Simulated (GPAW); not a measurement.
ZrS:

```
CELL_PARAMETERS angstrom
0.00000 2.62500 2.62500
2.62500 0.00000 2.62500
2.62500 2.62500 0.00000
ATOMIC_POSITIONS crystal
Zr 0.00000 0.00000 0.00000
S 0.50000 0.50000 0.50000
```

```yaml
Program: GPAW 26.7.0
Task: relaxation of cell and atoms
Functional: LDA
Potentials_or_basis: the program's PAW data sets (release 1.2.1) made for this functional
Cutoff: 600 eV
Basis: pw
k_mesh: 9 × 9 × 9
Occupations: fermi-dirac, width 0.05 eV
Spin: no spin polarisation
```

At the start: pressure -9.8 GPa; volume 18.09 Å³/atom.

Question: How do energy, volume and symmetry change on relaxing?

Answer: Over 10 steps the energy falls by 41.1 meV/atom and the volume is 16.82 Å³/atom (-7.0 %); space group Fm-3m (No. 225, to 0.05 Å).

Step by step:
```
step  energy change (eV)  largest force (eV/Å)  pressure (GPa)  volume (Å³)
   1              0.0000                0.0000           -9.81        36.18
   2             -0.0326                0.0000           -7.88        35.58
   3             -0.0709                0.0000           -4.01        34.54
   4             -0.0806                0.0000            1.46        33.31
   5             -0.0807                0.0000            1.37        33.33
   6             -0.0811                0.0000            1.19        33.37
   7             -0.0814                0.0000            0.93        33.42
   8             -0.0818                0.0000            0.62        33.48
   9             -0.0821                0.0000            0.28        33.56
  10             -0.0822                0.0000           -0.08        33.63
```

Final structure:
```xyz
2
Lattice="0.0000 2.5620 2.5620 2.5620 0.0000 2.5620 2.5620 2.5620 0.0000" Properties=species:S:1:pos:R:3 pbc="T T T"
Zr    0.0000    0.0000    0.0000
S     2.5620    2.5620    2.5620
```

Caveat: the real-space grid changes only in steps as the cell moves.

The LDA cell relaxation behind this (2 atoms in its input) took 1.9 min of wall time on one thread of Arm Neoverse V2. The host was shared with other jobs, which can slow a run.
